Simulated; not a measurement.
# KNbO3 (Pm-3m): a series of runs

Aim: see how the results for KNbO3 move with the level of theory and the settings. Levels: PBE, r2SCAN, r2SCAN+U. Tasks: phonons, ladder of functionals, Born charges and dielectric tensor.

All numbers are computed with an electronic-structure code; they aren't measurements. Logs are shortened: lines on timing, memory, paths and dates and some standing lists are left out, and cuts for length are marked.

### Step 1. The crystal as given

The structure is cubic, space group Pm-3m (No. 221). Conventional cell: a = 4.029 Å, b = 4.029 Å, c = 4.029 Å, α = 90.00°, β = 90.00°, γ = 90.00°. Around Nb (site symmetry m-3m) lie 6 O at 2.01 Å. Around K (site symmetry m-3m) lie 12 O at 2.85 Å. Around O (site symmetry 4/mmm) lie 2 Nb at 2.01 Å.

Measurements of this composition are mostly on another form, of space group No. 38.

### Step 2. Phonons, PBE

input.yaml reads:

```yaml
crystal:
  lattice:
    - [4.02918278, 0.0, 0.0]
    - [0.0, 4.02918278, 0.0]
    - [0.0, 0.0, 4.02918278]
  atoms:
    - { symbol: Nb, position_ang: [2.01459139, 2.01459139, 2.01459139] }
    - { symbol: K, position_ang: [0.0, 0.0, 0.0] }
    - { symbol: O, position_ang: [2.01459139, 2.01459139, 0.0] }
    - { symbol: O, position_ang: [2.01459139, 0.0, 2.01459139] }
    - { symbol: O, position_ang: [0.0, 2.01459139, 2.01459139] }
hamiltonian:
  xc: pbe
  pseudopotentials: { kind: paw, accuracy: standard }
kpoints:
  mp_grid: { grid: [6, 6, 6] }
scf:
  occupations: { method: fixed }
phonons:
  method: dfpt
  dielectric: true
  rigid_motions: translations
```

Potentials or basis: SSSP efficiency PAW.

The run is started by

```sh
dft run input.yaml --threads 2 --pin off --max-ram 5120MiB --backend cpu --events-out ev --progress --plain --runs-dir out
```

Standard output:

```text
Warning: RAYON_NUM_THREADS=2 ignored (pool sized by the plan → 2); use --threads N
Engine: dft, aarch64-unknown-linux-gnu
Pseudopotentials: kind: paw
Pseudopotential: Nb, paw, valence charge 13, recommended cutoff 544.227725 eV (normal), Nb.paw
Pseudopotential: K, paw, valence charge 9, recommended cutoff 816.341587 eV (normal), K.paw
Pseudopotential: O, paw, valence charge 6, recommended cutoff 680.284656 eV (normal), O.paw
Functional definition: PBE
  parameter kappa = 0.804
  parameter beta = 0.06672455060314922
  exchange = pbe_x(kappa = kappa, mu = beta*pi^2/3)
  correlation = pbe_c(beta = beta)
Crystal: 5 atoms, lattice volume = 65.411 Å³
Basis set: ecut = 816.341587 eV, 3431 PW (Γ), exchange–correlation on 120×120×120 points (8 copies of the dense FFT grid, shifted against one another)
Bands: 25, of which v1, the nominal top of the filled ones, is band 20 counted from 1 (19 counted from 0)
Symmetry: 48 space group operations
k-points: 80 of 216 (irreducible under 2 space group operations, time reversal used)
Non-local potential: Nb, projectors of the file, l = 0: 2, l = 1: 2, l = 2: 2
Non-local potential: K, projectors of the file, l = 0: 2, l = 1: 2, l = 2: 2
Non-local potential: O, projectors of the file, l = 0: 2, l = 1: 2
PAW form: compensated (Kresse and Joubert's): semilocal exchange-correlation on the pseudo side sees the compensation charge
PAW one-centre angular grid: Nb, 590 points (default); XC on 64 Gauss nodes
PAW one-centre angular grid: K, 110 points (default); XC on 64 Gauss nodes
PAW one-centre angular grid: O, 110 points (default); XC on 64 Gauss nodes
Initial density: superposition of atomic densities (chi_scale 0.1, normalization cell, long waves kept (reshape's long-wave potential 0.00 eV rms))
Initial wavefunctions: pseudopotential atomic-orbital guess
Functional: x = pbe(κ = 0.804, μ = 0.2195149727645171), c = pbe(β = 0.06672455060314922)
SCF iter   1: F=—  HF=-7794.719675 eV  |F-HF|=—  |Δ(HF+E_count)|=         —  Δρ=8.07e-2  dr2=5.99e0  ethr=3.10e-3  ⟨swp⟩=6.1  Hψ=8592  notcnv=0  defer=191
preconditioner: auto → Resta (q_TF=auto, 2.514 Å⁻¹)  ε∞=4.4  [insulator: Δε(μ)=3.306 eV  Ē_g=13.644 eV  n_scr=18 (ndim 8)  ℏωp=25.1 eV  f_vac=0.000  ε∞_Penn≈4.4]
SCF iter   2: F=—  HF=-7793.155935 eV  |F-HF|=—  |Δ(HF+E_count)|=    1.56e0  Δρ=4.76e-2  dr2=1.04e0  ethr=3.10e-3  ⟨swp⟩=3.7  Hψ=5155  notcnv=0  defer=197
SCF iter   3: F=—  HF=-7792.902506 eV  |F-HF|=—  |Δ(HF+E_count)|=   2.53e-1  Δρ=1.83e-2  dr2=2.87e-1  ethr=2.60e-3  ⟨swp⟩=2.2  Hψ=3047  notcnv=0  defer=175
SCF iter   4: F=—  HF=-7792.820116 eV  |F-HF|=—  |Δ(HF+E_count)|=   8.24e-2  Δρ=5.06e-3  dr2=1.52e-2  ethr=7.17e-4  ⟨swp⟩=2.7  Hψ=3288  notcnv=0  defer=216
SCF iter   5: F=—  HF=-7792.819517 eV  |F-HF|=—  |Δ(HF+E_count)|=   5.99e-4  Δρ=1.67e-3  dr2=1.73e-3  ethr=3.80e-5  ⟨swp⟩=2.8  Hψ=3732  notcnv=0  defer=227
SCF iter   6: F=—  HF=-7792.819513 eV  |F-HF|=—  |Δ(HF+E_count)|=   3.83e-6  Δρ=2.49e-4  dr2=3.45e-5  ethr=4.32e-6  ⟨swp⟩=2.1  Hψ=3009  notcnv=0  defer=226
SCF iter   7: F=—  HF=-7792.819541 eV  |F-HF|=—  |Δ(HF+E_count)|=   2.85e-5  Δρ=6.69e-5  dr2=2.75e-6  ethr=8.63e-8  ⟨swp⟩=2.1  Hψ=3213  notcnv=0  defer=208
SCF iter   8: F=—  HF=-7792.819544 eV  |F-HF|=—  |Δ(HF+E_count)|=   3.08e-6  Δρ=6.90e-6  dr2=2.60e-8  ethr=6.86e-9  ⟨swp⟩=2.7  Hψ=3386  notcnv=0  defer=192
SCF iter   9: F=—  HF=-7792.819544 eV  |F-HF|=—  |Δ(HF+E_count)|=   2.13e-8  Δρ=1.66e-6  dr2=1.83e-9  ethr=6.50e-11  ⟨swp⟩=2.1  Hψ=3469  notcnv=0  defer=192
SCF iter  10: F=-7792.819544 eV  HF=-7792.819544 eV  |F-HF|=8.37e-11  |Δ(HF+E_count)|=   3.18e-9  Δρ=2.88e-7  dr2=6.89e-11  ethr=1.00e-12  ⟨swp⟩=17.3  Hψ=19403  notcnv=0
SCF 1 converged in 10 iterations: F = -7792.819544 eV  dr2 = 6.89e-11
DFPT response loops at Γ: preconditioner auto → none (the input reference at scf.mixing.eps_inf says where Resta's filter doesn't serve); β = 0.50; Broyden in place of MSR1
── the response to a field inside a basis, on 8×8×8 k-points: an SCF that follows is theirs, and a resumed run solves both again ──
Bands: 21, of which v1, the nominal top of the filled ones, is band 20 counted from 1 (19 counted from 0)
k-points: 20 of 512
Initial density: handed on by an earlier stage of this run
Initial wavefunctions: pseudopotential atomic-orbital guess (no wavefunctions were taken with the density)
Eigensolver: Dense (20 Hₖ)
SCF iter   1: F=—  HF=-7792.812949 eV  |F-HF|=—  |Δ(HF+E_count)|=         —  Δρ=2.75e-4  dr2=1.06e-5  ethr=1.00e-1
preconditioner: auto → Resta (q_TF=auto, 2.514 Å⁻¹)  ε∞=7.3  [insulator: Δε(μ)=1.770 eV  Ē_g=10.031 eV  n_scr=18 (ndim 8)  ℏωp=25.1 eV  f_vac=0.017  ε∞_Penn≈7.3]
SCF iter   2: F=—  HF=-7792.812956 eV  |F-HF|=—  |Δ(HF+E_count)|=   7.20e-6  Δρ=1.46e-4  dr2=1.41e-6  ethr=2.65e-8
SCF iter   3: F=—  HF=-7792.812959 eV  |F-HF|=—  |Δ(HF+E_count)|=   2.35e-6  Δρ=6.55e-5  dr2=4.83e-7  ethr=3.52e-9
SCF iter   4: F=-7792.812959 eV  HF=-7792.812959 eV  |F-HF|=3.47e-10  |Δ(HF+E_count)|=   6.77e-7  Δρ=3.53e-6  dr2=5.01e-9  ethr=1.21e-9
SCF 1 converged in 4 iterations: F = -7792.812959 eV  dr2 = 5.01e-9
DFPT response loops at Γ: mixed as the last ones told, above
WARN: field response: ε∞ stands inside a basis, on 8×8×8 points; the force constants stand on the 6×6×6 k-mesh, whose period is 12.69 times the interband length at k = (0.0000, 0.0000, 0.0000), direct gap 2.154 eV, under 14: take them and everything formed from them as unconverged, and compare with a denser kpoints.mp_grid
SCF converged after 10 iterations
Free energy (F): -7792.819544 eV
Harris-Foulkes:  -7792.819544 eV  (|F-HF|=8.37e-11)
Internal energy: -7792.819544 eV  (E = F + TS)
E sigma→0 (E₀):  -7792.819544 eV
Fermi energy:    8.227809 eV
--- Per-component energies (eV) ---
  E_band       = -228.850074
  E_kinetic    = 1582.424163
  E_local      = -2896.035666  (includes V_loc(G=0)·N_el)
  E_nonlocal   = 350.915501
  E_hartree    = 792.411668
  E_xc         = -850.889515
  E_vxc        = -800.158859  (∫ρ·V_xc dr)
  E_paw        = -3978.935576  (= ΣΔE_a)
  E_vpaw       = -50.818411  (= ΣTr[D̂ρ^β])
  E_aug_tail   = 0.000088  (compensation charges beyond the density's cutoff)
  E_ewald      = -2792.710208
  E_smearing   = -0.000000  (= −TS)
  E_closure    = -0.000000  (closes the sum)
  Σ components = -7792.819544   (vs F -7792.819544, Δ=0.00e0)
--- Band table (eV; the first three rows and the last of 80) ---
  k-point 0: bands = ["-46.7882", "-22.8374", "-22.8374", "-22.8374", "-19.1194", "-8.8861", "-8.4503", "-8.4503", "-2.6575", "-2.6575", "-2.6575", "5.9893", "5.9893", "5.9893", "7.2010", "7.2010", "7.2010", "7.5836", "7.5836", "7.5836", "9.7373", "9.7373", "9.7373", "13.3891", "13.3891"]
  k-point 1: bands = ["-46.7877", "-22.8691", "-22.8363", "-22.8363", "-19.1133", "-8.8377", "-8.4451", "-8.2906", "-2.6492", "-2.6492", "-2.6267", "5.3492", "5.9466", "5.9466", "6.7994", "6.7994", "6.9457", "7.0888", "7.4817", "7.4817", "9.7638", "10.4902", "10.4902", "13.3933", "14.3612"]
  k-point 2: bands = ["-46.7867", "-22.9314", "-22.8342", "-22.8342", "-19.1011", "-8.8356", "-8.4347", "-7.8321", "-2.6327", "-2.6327", "-2.5645", "3.8977", "5.8252", "5.8252", "6.2546", "6.2546", "6.3720", "6.8779", "7.4144", "7.4144", "9.8180", "11.7039", "11.7039", "13.4011", "15.5374"]
  k-point 79: bands = ["-46.7821", "-22.9505", "-22.9505", "-22.9505", "-19.0717", "-7.5381", "-7.5381", "-7.5381", "-2.8830", "-2.8830", "-2.8830", "2.9833", "2.9833", "3.7725", "4.4191", "4.4191", "4.4191", "8.2278", "8.2278", "8.2278", "13.4220", "13.4220", "13.4220", "17.1025", "17.1025"]
--- Phonons (Γ-DFPT): 4 representative perturbations + reference, on 80 of 216 k-points (Σ response iterations 14) ---
  k mesh reduced under 2 symmetry operations, with k and −k counted as one. Each operation leaves every solved perturbation unchanged. A smaller set is not considered because the run solves the response to a homogeneous field
  ASR residual: 2.509e-4 → 0.000e0 eV/Å²; symmetrization residual: 6.319e-6 eV/Å²
  ASR residual per site (eV/Å²): 6.89e-5 9.97e-5 2.51e-4 2.51e-4 2.51e-4
  Γ frequencies (cm⁻¹): -240.92 -240.92 -240.92 0.00 0.00 0.00 179.15 179.15 179.15 249.08 249.08 249.08 465.38 465.38 465.38
  ε∞ (high-frequency dielectric tensor):
        6.508128     0.000000    -0.000000
        0.000000     6.508128     0.000000
       -0.000000     0.000000     6.508128
  softest optical mode at Γ: -240.92 cm⁻¹; the repairs (sum rule, projections) moved no ω² at Γ by more than (2.42 cm⁻¹)²
  Born effective charges Z* (e; rows j = field, columns β = displacement):
    site 0:
         9.69473    0.00000   -0.00000
         0.00000    9.69473   -0.00000
        -0.00000   -0.00000    9.69473
    site 1:
         1.13563    0.00000   -0.00000
        -0.00000    1.13563   -0.00000
        -0.00000    0.00000    1.13563
    site 2:
        -1.72638    0.00000   -0.00000
        -0.00000   -1.72638    0.00000
        -0.00000    0.00000   -7.37760
    site 3:
        -1.72638    0.00000    0.00000
         0.00000   -7.37760   -0.00000
         0.00000    0.00000   -1.72638
    site 4:
        -7.37760   -0.00000   -0.00000
        -0.00000   -1.72638   -0.00000
        -0.00000    0.00000   -1.72638
  Z* charge neutrality: 5.555e-3 e pre-enforcement
  solved inside a basis spanned on kpoints, on 8×8×8 k-points, its susceptibility summed on 10×10×10: ε∞ is read to err by 2.9e-2, Z* by 6.5e-2 e (field_mesh: kpoints solves on kpoints); Z* is corrected for what the basis lacks
  optical modes at Γ without the LO–TO term, one row a degenerate level:
      ω (cm⁻¹)  modes    IR ((D/Å)²/amu)
       -240.92      3           284.2889
        179.15      3             4.9647
        249.08      3             0.0000
        465.38      3            44.2955
  optical modes at Γ + LO–TO along q̂ = [1.0000, 0.0000, 0.0000]:
      ω (cm⁻¹)  modes    IR ((D/Å)²/amu)
       -240.92      2           189.5259
        173.26      1             0.1004
        179.15      2             3.3098
        249.08      3             0.0000
        397.52      1             6.1859
        465.38      2            29.5303
        748.09      1           104.8967
  optical modes at Γ + LO–TO along q̂ = [0.0000, 1.0000, 0.0000]:
      ω (cm⁻¹)  modes    IR ((D/Å)²/amu)
       -240.92      2           189.5259
        173.26      1             0.1004
        179.15      2             3.3098
        249.08      3             0.0000
        397.52      1             6.1859
        465.38      2            29.5303
        748.09      1           104.8967
  optical modes at Γ + LO–TO along q̂ = [0.0000, 0.0000, 1.0000]:
      ω (cm⁻¹)  modes    IR ((D/Å)²/amu)
       -240.92      2           189.5259
        173.26      1             0.1004
        179.15      2             3.3098
        249.08      3             0.0000
        397.52      1             6.1859
        465.38      2            29.5303
        748.09      1           104.8967
```

Run time: 2.3 min. Hardware: 2 threads of Arm Neoverse V1, shared host; peak memory 1.8 GiB.

Results:

- Free energy: -7792.8195 eV
- Band gap on the k mesh: 1.51 eV, indirect (least direct gap 2.15 eV)
- Electronic dielectric tensor (diagonal): 6.51
- Born charges (mean of the diagonal): Nb +9.69; K +1.14; O -3.61 e
- Highest phonon frequency at Γ, LO-TO splitting left out: 465 cm⁻¹
- Most unstable mode: 241i cm⁻¹

Levels at points of the mesh, in eV from the valence-band top:
| k point | band 18 | band 19 | band 20 | band 21 | band 22 | band 23 |
| --- | --- | --- | --- | --- | --- | --- |
| (0.00, 0.00, 0.00) | -0.64 | -0.64 | -0.64 | 1.51 | 1.51 | 1.51 |
| (0.00, 0.00, -0.50) | -1.45 | -0.84 | -0.84 | 1.62 | 4.05 | 4.05 |
| (0.00, -0.50, 0.00) | -1.45 | -0.84 | -0.84 | 1.62 | 4.05 | 4.05 |
| (0.00, -0.50, -0.50) | -1.39 | -1.39 | -0.04 | 4.07 | 4.07 | 5.09 |
| (-0.50, 0.00, 0.00) | -1.45 | -0.84 | -0.84 | 1.62 | 4.05 | 4.05 |
| (-0.50, 0.00, -0.50) | -1.39 | -1.39 | -0.04 | 4.07 | 4.07 | 5.09 |
| (-0.50, -0.50, 0.00) | -1.39 | -1.39 | -0.04 | 4.07 | 4.07 | 5.09 |
| (-0.50, -0.50, -0.50) | 0.00 | 0.00 | 0.00 | 5.19 | 5.19 | 5.19 |

Phonon frequencies in cm⁻¹ (negative: imaginary):
```csv
q point,frequencies
"(0.000, 0.000, 0.000)",-241 -241 -241 0 0 0 179 179 179 249 249 249 465 465 465
```

Electronic dielectric tensor:
```
6.51 0.00 0.00
0.00 6.51 0.00
0.00 0.00 6.51
```

Born effective charge tensors (e):
atom 1, Nb
```
9.69 0.00 0.00
0.00 9.69 0.00
0.00 0.00 9.69
```
atom 2, K
```
1.14 0.00 0.00
0.00 1.14 0.00
0.00 0.00 1.14
```
atom 3, O
```
-1.73  0.00  0.00
 0.00 -1.73  0.00
 0.00  0.00 -7.38
```
atom 4, O
```
-1.73  0.00  0.00
 0.00 -7.38  0.00
 0.00  0.00 -1.73
```
atom 5, O
```
-7.38  0.00  0.00
 0.00 -1.73  0.00
 0.00  0.00 -1.73
```

Caveat: some modes are imaginary. Expect the measured gap to be larger: semilocal functionals such as PBE lack the derivative discontinuity.

(Continued in part 2 of 4.)
